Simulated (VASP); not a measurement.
# Li₂Se: forms and broadenings of the independent-particle spectrum

Li₂Se, Fm-3m (no. 225), 3 atoms in the cell. PBE, independent-particle dielectric function; PAW potentials Se, Li_sv (PBE set).

## Input

INCAR.step1:
```
PREC = Accurate
ENCUT = 580
ISMEAR = 0
SIGMA = 0.02
EDIFF = 1E-8
LASPH = True
KPAR = 4
LWAVE = False
LCHARG = False
LEPSILON = True
```

INCAR.step2, as INCAR.step1 but for:
```
- LWAVE = False
- LEPSILON = True
+ LWAVE = True
+ NBANDS = 46
```

INCAR.step3:
```
PREC = Accurate
ENCUT = 580
ISMEAR = 0
SIGMA = 0.02
EDIFF = 1E-7
LASPH = True
KPAR = 4
LWAVE = False
LCHARG = False
LOPTICS = True
NBANDS = 46
NEDOS = 2000
CSHIFT = 0.1
ALGO = None
NELM = 1
ISTART = 1
```

INCAR.step4, as INCAR.step3 but for:
```
+ LNABLA = True
```

INCAR.step5, as INCAR.step4 but for:
```
- LNABLA = True
+ LPEAD = True
+ IPEAD = 2
```

INCAR.step6, as INCAR.step5 but for:
```
- IPEAD = 2
+ IPEAD = 1
```

INCAR.step7 changes the same tag again: IPEAD = 4.

INCAR.step8, as INCAR.step7 but for:
```
- CSHIFT = 0.1
- LPEAD = True
- IPEAD = 4
+ CSHIFT = 0.3
```

INCAR.step9, as INCAR.step8 but for:
```
- CSHIFT = 0.3
+ CSHIFT = 0.05
```

INCAR.step10 changes the same tag again: CSHIFT = 0.01.

INCAR.step11, as INCAR.step10 but for:
```
- ISMEAR = 0
- CSHIFT = 0.01
+ ISMEAR = -5
+ CSHIFT = 0.1
```

INCAR.step12, as INCAR.step11 but for:
```
- ISMEAR = -5
- SIGMA = 0.02
+ ISMEAR = 0
+ SIGMA = 0.2
```

INCAR.step13, as INCAR.step12 but for:
```
- SIGMA = 0.2
+ SIGMA = 0.02
+ OMEGAMAX = 12
```

INCAR.step14, as INCAR.step13 but for:
```
- OMEGAMAX = 12
+ OMEGAMAX = 60
```

KPOINTS:
```
k-points
0
Gamma
  10 10 10
```

POSCAR:
```
Li2Se
1.0
    0.0000000000      3.0025000000      3.0025000000
    3.0025000000      0.0000000000      3.0025000000
    3.0025000000      3.0025000000      0.0000000000
Se Li
1 2
Direct
    0.0000000000      0.0000000000      0.0000000000
    0.7500000000      0.7500000000      0.7500000000
    0.2500000000      0.2500000000      0.2500000000
```

Commands (each step's output is kept before the next begins):
```
cat potpaw_PBE.64/Se/POTCAR potpaw_PBE.64/Li_sv/POTCAR > POTCAR
cp INCAR.step1 INCAR
mpirun -np 4 vasp_std > vasp.out
rm WAVECAR CHG
cp INCAR.step2 INCAR
mpirun -np 4 vasp_std > vasp.out
cp INCAR.step3 INCAR
mpirun -np 4 vasp_std > vasp.out
cp INCAR.step4 INCAR
mpirun -np 4 vasp_std > vasp.out
cp INCAR.step5 INCAR
mpirun -np 4 vasp_std > vasp.out
cp INCAR.step6 INCAR
mpirun -np 4 vasp_std > vasp.out
cp INCAR.step7 INCAR
mpirun -np 4 vasp_std > vasp.out
cp INCAR.step8 INCAR
mpirun -np 4 vasp_std > vasp.out
cp INCAR.step9 INCAR
mpirun -np 4 vasp_std > vasp.out
cp INCAR.step10 INCAR
mpirun -np 4 vasp_std > vasp.out
cp INCAR.step11 INCAR
mpirun -np 4 vasp_std > vasp.out
cp INCAR.step12 INCAR
mpirun -np 4 vasp_std > vasp.out
cp INCAR.step13 INCAR
mpirun -np 4 vasp_std > vasp.out
cp INCAR.step14 INCAR
mpirun -np 4 vasp_std > vasp.out
```

## Result

- Direct gap on the mesh (eV): 3.39
- Gap on the mesh (eV): 2.97
- Bands: 46

One ground state, settings moved in the last step alone:

| Settings | ε at zero frequency | Mean energy of the absorption, weighted by Im ε (eV) | Time (s) |
|---|---|---|---|
| longitudinal form, CSHIFT 0.1 | 4.76 | 6.82 | 4 |
| transversal form (LNABLA) | 4.77 | 6.82 | 4 |
| finite differences (LPEAD), order 2 | 4.76 | 6.83 | 8 |
| finite differences (LPEAD), order 1 | 4.68 | 6.88 | 6 |
| finite differences (LPEAD), order 4 | 4.76 | 6.82 | 12 |
| CSHIFT 0.3 | 4.76 | 6.81 | 4 |
| tetrahedron method | 4.72 | 6.87 | 4 |
| SIGMA 0.2 | 4.77 | 6.82 | 4 |
| OMEGAMAX 12, which cuts the spectrum short | 4.60 | 6.81 | 4 |
| OMEGAMAX 60 | 4.76 | 6.82 | 4 |

The mean energy covers the spectrum up to 12 eV.

On the same mesh, density-functional perturbation theory with local fields gives ε = 4.35.

VASP 6.6.1 took 370 s on 4 cores (Intel Xeon Platinum 8259CL @ 2.50GHz (Skylake/Cascade Lake)), a shared host.
